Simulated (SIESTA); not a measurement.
# ZrPbO3 (Pm-3m) in SIESTA: a series of runs, part 2 of 2

SIESTA 5.4.2.

### Step 3. Wannier functions, PBEsol

ZrPbO3.fdf reads:

```
SystemName                      ZrPbO3
SystemLabel                     ZrPbO3
NumberOfSpecies                 3
NumberOfAtoms                   5
%block ChemicalSpeciesLabel
  1  82 Pb
  2  40 Zr
  3   8 O
%endblock ChemicalSpeciesLabel

LatticeConstant                 1.0 Ang
%block LatticeVectors
     4.2089330000     0.0000000000     0.0000000000
     0.0000000000     4.2089330000     0.0000000000
     0.0000000000     0.0000000000     4.2089330000
%endblock LatticeVectors
AtomicCoordinatesFormat         Fractional
%block AtomicCoordinatesAndAtomicSpecies
     0.5000000000     0.5000000000     0.5000000000  1  Pb
     0.0000000000     0.0000000000     0.0000000000  2  Zr
     0.0000000000     0.5000000000     0.0000000000  3  O
     0.0000000000     0.0000000000     0.5000000000  3  O
     0.5000000000     0.0000000000     0.0000000000  3  O
%endblock AtomicCoordinatesAndAtomicSpecies

%block kgrid.MonkhorstPack
    4   0   0  0.0
    0   4   0  0.0
    0   0   4  0.0
%endblock kgrid.MonkhorstPack
XC.Functional                   GGA
XC.Authors                      PBEsol
PAO.BasisSize                   SZP
PAO.EnergyShift                 0.003 Ry
Mesh.Cutoff                     800 Ry
OccupationFunction              FD
ElectronicTemperature           0.05 eV
MaxSCFIterations                120
SCF.MustConverge                false
SCF.Mixer.Method                Pulay
SCF.Mixer.Weight                0.25
SCF.Mixer.History               8
SCF.DM.Tolerance                5.0e-05
SCF.H.Tolerance                 1.0e-03 eV
WriteForces                     true
Charge.Mulliken                 end
Siesta2Wannier90.WriteMmn       true
Siesta2Wannier90.WriteAmn       true
Siesta2Wannier90.WriteEig       true
Siesta2Wannier90.NumberOfBands  22
```

ZrPbO3.win reads:

```
num_wann = 22
num_bands = 22
num_iter = 2000
num_cg_steps = 50
precond = true
conv_tol = 1.0e-7
conv_window = 5
num_print_cycles = 50
guiding_centres = true

begin unit_cell_cart
ang
   4.2089330000     0.0000000000     0.0000000000
   0.0000000000     4.2089330000     0.0000000000
   0.0000000000     0.0000000000     4.2089330000
end unit_cell_cart

begin atoms_frac
Pb    0.5000000000     0.5000000000     0.5000000000
Zr    0.0000000000     0.0000000000     0.0000000000
O     0.0000000000     0.5000000000     0.0000000000
O     0.0000000000     0.0000000000     0.5000000000
O     0.5000000000     0.0000000000     0.0000000000
end atoms_frac

begin projections
Pb:d
O:s
O:p
Zr:s
Zr:p
Zr:s:r=2
end projections

mp_grid = 4 4 4
begin kpoints
   0.0000000000     0.0000000000     0.0000000000
   0.0000000000     0.0000000000     0.2500000000
   0.0000000000     0.0000000000     0.5000000000
   0.0000000000     0.0000000000     0.7500000000
   0.0000000000     0.2500000000     0.0000000000
   0.0000000000     0.2500000000     0.2500000000
   0.0000000000     0.2500000000     0.5000000000
   0.0000000000     0.2500000000     0.7500000000
   0.0000000000     0.5000000000     0.0000000000
   0.0000000000     0.5000000000     0.2500000000
   0.0000000000     0.5000000000     0.5000000000
   0.0000000000     0.5000000000     0.7500000000
   0.0000000000     0.7500000000     0.0000000000
   0.0000000000     0.7500000000     0.2500000000
   0.0000000000     0.7500000000     0.5000000000
   0.0000000000     0.7500000000     0.7500000000
   0.2500000000     0.0000000000     0.0000000000
   0.2500000000     0.0000000000     0.2500000000
   0.2500000000     0.0000000000     0.5000000000
   0.2500000000     0.0000000000     0.7500000000
   0.2500000000     0.2500000000     0.0000000000
   0.2500000000     0.2500000000     0.2500000000
   0.2500000000     0.2500000000     0.5000000000
   0.2500000000     0.2500000000     0.7500000000
   0.2500000000     0.5000000000     0.0000000000
   0.2500000000     0.5000000000     0.2500000000
   0.2500000000     0.5000000000     0.5000000000
   0.2500000000     0.5000000000     0.7500000000
   0.2500000000     0.7500000000     0.0000000000
   0.2500000000     0.7500000000     0.2500000000
   0.2500000000     0.7500000000     0.5000000000
   0.2500000000     0.7500000000     0.7500000000
   0.5000000000     0.0000000000     0.0000000000
   0.5000000000     0.0000000000     0.2500000000
   0.5000000000     0.0000000000     0.5000000000
   0.5000000000     0.0000000000     0.7500000000
   0.5000000000     0.2500000000     0.0000000000
   0.5000000000     0.2500000000     0.2500000000
   0.5000000000     0.2500000000     0.5000000000
   0.5000000000     0.2500000000     0.7500000000
   0.5000000000     0.5000000000     0.0000000000
   0.5000000000     0.5000000000     0.2500000000
   0.5000000000     0.5000000000     0.5000000000
   0.5000000000     0.5000000000     0.7500000000
   0.5000000000     0.7500000000     0.0000000000
   0.5000000000     0.7500000000     0.2500000000
   0.5000000000     0.7500000000     0.5000000000
   0.5000000000     0.7500000000     0.7500000000
   0.7500000000     0.0000000000     0.0000000000
   0.7500000000     0.0000000000     0.2500000000
   0.7500000000     0.0000000000     0.5000000000
   0.7500000000     0.0000000000     0.7500000000
   0.7500000000     0.2500000000     0.0000000000
   0.7500000000     0.2500000000     0.2500000000
   0.7500000000     0.2500000000     0.5000000000
   0.7500000000     0.2500000000     0.7500000000
   0.7500000000     0.5000000000     0.0000000000
   0.7500000000     0.5000000000     0.2500000000
   0.7500000000     0.5000000000     0.5000000000
   0.7500000000     0.5000000000     0.7500000000
   0.7500000000     0.7500000000     0.0000000000
   0.7500000000     0.7500000000     0.2500000000
   0.7500000000     0.7500000000     0.5000000000
   0.7500000000     0.7500000000     0.7500000000
end kpoints
```

Potentials or basis: PseudoDojo 0.4 standard (PBEsol files), SZP (energy shift 0.003 Ry).

Launch:

```console
$ wannier90.x -pp ZrPbO3
$ siesta < ZrPbO3.fdf > ZrPbO3.out 2>&1
$ wannier90.x ZrPbO3
```

ZrPbO3.out:

```text
Version         : 5.4.2

[... 6 lines left out ...]
 NOTE: Please see the manual for full details and compatibility measures.

reinit: Reading from standard input
reinit: Dumping input in INPUT_TMP.05968
************************** Dump of input data file ****************************
SystemName                      ZrPbO3
SystemLabel                     ZrPbO3
NumberOfSpecies                 3
NumberOfAtoms                   5
%block ChemicalSpeciesLabel
  1  82 Pb
  2  40 Zr
  3   8 O
%endblock ChemicalSpeciesLabel
LatticeConstant                 1.0 Ang
%block LatticeVectors
     4.2089330000     0.0000000000     0.0000000000
     0.0000000000     4.2089330000     0.0000000000
     0.0000000000     0.0000000000     4.2089330000
%endblock LatticeVectors
AtomicCoordinatesFormat         Fractional
%block AtomicCoordinatesAndAtomicSpecies
     0.5000000000     0.5000000000     0.5000000000  1  Pb
     0.0000000000     0.0000000000     0.0000000000  2  Zr
     0.0000000000     0.5000000000     0.0000000000  3  O
     0.0000000000     0.0000000000     0.5000000000  3  O
     0.5000000000     0.0000000000     0.0000000000  3  O
%endblock AtomicCoordinatesAndAtomicSpecies
%block kgrid.MonkhorstPack
    4   0   0  0.0
    0   4   0  0.0
    0   0   4  0.0
%endblock kgrid.MonkhorstPack
XC.Functional                   GGA
XC.Authors                      PBEsol
PAO.BasisSize                   SZP
PAO.EnergyShift                 0.003 Ry
Mesh.Cutoff                     800 Ry
OccupationFunction              FD
ElectronicTemperature           0.05 eV
MaxSCFIterations                120
SCF.MustConverge                false
SCF.Mixer.Method                Pulay
SCF.Mixer.Weight                0.25
SCF.Mixer.History               8
SCF.DM.Tolerance                5.0e-05
SCF.H.Tolerance                 1.0e-03 eV
WriteForces                     true
Charge.Mulliken                 end
Siesta2Wannier90.WriteMmn       true
Siesta2Wannier90.WriteAmn       true
Siesta2Wannier90.WriteEig       true
Siesta2Wannier90.NumberOfBands  22
************************** End of input data file *****************************
[... 885 lines left out ...]
     4    -0.546711    6.546711  O
     5    -0.546711    6.546711  O
 Total     0.000000

siesta2wannier90: Reading the ZrPbO3.nnkp file

read_nnkp: Checking info from the ZrPbO3.nnkp file
read_nnkp: Reading data about real lattice
read_nnkp:      - Real lattice is ok
read_nnkp: Reading data about reciprocal lattice
read_nnkp:      - Reciprocal lattice is ok
read_nnkp: Reading data about k-points
read_nnkp: Reading data about projection centers
read_nnkp: Reading data about k-point neighbours
read_nnkp: Reading data about excluded bands

noccbands: Total number of electrons    44
noccbands: Number of occupied bands    22
number_bands_wannier: Number of bands for wannierization
number_bands_wannier: before excluding bands             =    22    0

Number of bands for wannierization after excluding bands:   22    0
Bands to be wannierized:
    1    2    3    4    5    6    7    8    9   10   11   12   13   14   15   16
   17   18   19   20   21   22

switch_local_projection: Populating the relevant matrices for
switch_local_projection: the post-processing interface with Wannier 90

compute_pw_matrix: Computing the matrix elements of a plane wave

mmn: Overlap matrices between periodic part of wavefunctions
mmn: written in ZrPbO3.mmn file
Registered Wannier projectors for manifold 1:
    89 trial_orbital: center =    3.977   3.977   3.977 Bohr
 zaxis  =    0.000   0.000   1.000
 xaxis  =    1.000   0.000   0.000
 yaxis  =    0.000   1.000   0.000
 zovera =    1.890 Bohr**-1
 r      =     1
 mr     =     1
 l      =     2
 rcut   =    3.669 Bohr
 lmax   =     2
 basis? =     F
 orbital=     0
 gindex =     0
    90 trial_orbital: center =    3.977   3.977   3.977 Bohr
 zaxis  =    0.000   0.000   1.000
 xaxis  =    1.000   0.000   0.000
 yaxis  =    0.000   1.000   0.000
[... 255 lines left out ...]
 gindex =     0
   110 trial_orbital: center =    0.000   0.000   0.000 Bohr
 zaxis  =    0.000   0.000   1.000
 xaxis  =    1.000   0.000   0.000
 yaxis  =    0.000   1.000   0.000
 zovera =    1.890 Bohr**-1
 r      =     2
 mr     =     1
 l      =     0
 rcut   =    9.986 Bohr
 lmax   =     0
 basis? =     F
 orbital=     0
 gindex =     0

amn: Overlap matrices between trial projection functions and wavefunctions
amn: written in ZrPbO3.amn file

eig: Eigenvalues of the Hamiltonian
eig: written in ZrPbO3.eigW file

siesta2wannier90: All the information dumped in the corresponding files
siesta2wannier90: End of the interface between Siesta and Wannier90

Job completed
```

What came out:

| Item | Value |
| --- | --- |
| Free energy | -4637.7547 eV |
| Pressure | -2.9 GPa |
| Band gap on the k mesh | 1.96 eV, indirect (least direct gap 2.15 eV) |
| Total Wannier spread | 18.86 Å² over 22 functions |

Levels at points of the mesh, in eV from the valence-band top:
| k point | band 18 | band 19 | band 20 | band 21 | band 22 | band 23 | band 24 | band 25 | band 26 | band 27 |
| --- | --- | --- | --- | --- | --- | --- | --- | --- | --- | --- |
| (0.00, 0.00, 0.00) | -0.82 | -0.82 | -0.41 | -0.41 | -0.41 | 2.95 | 2.95 | 2.95 | 5.81 | 5.81 |
| (0.50, 0.00, 0.00) | -1.74 | -1.27 | -0.43 | -0.43 | -0.19 | 1.96 | 3.02 | 4.70 | 4.70 | 5.81 |
| (0.00, 0.50, 0.00) | -1.74 | -1.27 | -0.43 | -0.43 | -0.19 | 1.96 | 3.02 | 4.70 | 4.70 | 5.81 |
| (0.50, 0.50, 0.00) | -2.23 | -2.23 | -1.98 | -1.03 | 0.00 | 3.82 | 3.99 | 3.99 | 5.24 | 5.24 |
| (0.00, 0.00, 0.50) | -1.74 | -1.27 | -0.43 | -0.43 | -0.19 | 1.96 | 3.02 | 4.70 | 4.70 | 5.81 |
| (0.50, 0.00, 0.50) | -2.23 | -2.23 | -1.98 | -1.03 | 0.00 | 3.82 | 3.99 | 3.99 | 5.24 | 5.24 |
| (0.00, 0.50, 0.50) | -2.23 | -2.23 | -1.98 | -1.03 | 0.00 | 3.82 | 3.99 | 3.99 | 5.24 | 5.24 |
| (0.50, 0.50, 0.50) | -4.11 | -3.84 | -0.01 | -0.01 | -0.01 | 5.04 | 5.04 | 5.04 | 6.66 | 6.66 |

Wannier centres (Å) and spreads (Å²):
| function | x | y | z | spread |
| --- | --- | --- | --- | --- |
| 1 | 2.105 | 2.105 | 2.104 | 0.573 |
| 2 | 2.105 | 2.104 | 2.104 | 0.569 |
| 3 | 2.104 | 2.105 | 2.104 | 0.569 |
| 4 | 2.105 | 2.105 | 2.104 | 0.566 |
| 5 | 2.105 | 2.105 | 2.104 | 0.569 |
| 6 | 0.183 | 1.863 | -0.183 | 0.982 |
| 7 | 0.182 | 0.182 | 2.348 | 0.979 |
| 8 | 1.861 | 0.182 | -0.182 | 0.978 |
| 9 | 0.052 | 2.042 | 0.314 | 1.171 |
| 10 | -0.314 | 2.042 | -0.052 | 1.171 |
| 11 | 0.072 | 2.472 | -0.072 | 0.786 |
| 12 | 0.074 | 0.074 | 1.738 | 0.788 |
| 13 | -0.314 | 0.052 | 2.165 | 1.172 |
| 14 | 0.052 | -0.314 | 2.165 | 1.172 |
| 15 | 2.044 | 0.052 | 0.314 | 1.172 |
| 16 | 2.471 | 0.074 | -0.074 | 0.788 |
| 17 | 2.044 | -0.314 | -0.052 | 1.172 |
| 18 | 0.195 | 0.194 | -0.192 | 0.467 |
| 19 | 0.062 | 0.063 | 0.324 | 0.468 |
| 20 | -0.323 | 0.065 | -0.065 | 0.468 |
| 21 | 0.064 | -0.323 | -0.065 | 0.468 |
| 22 | 2.104 | 2.104 | -2.104 | 1.812 |

Caveat: spin-orbit coupling is left out, which as a rule narrows the gap of such compounds by several tenths of an eV; the basis of atomic orbitals isn't converged, which shifts pressures, moduli and gaps. A k mesh can miss the band edges.
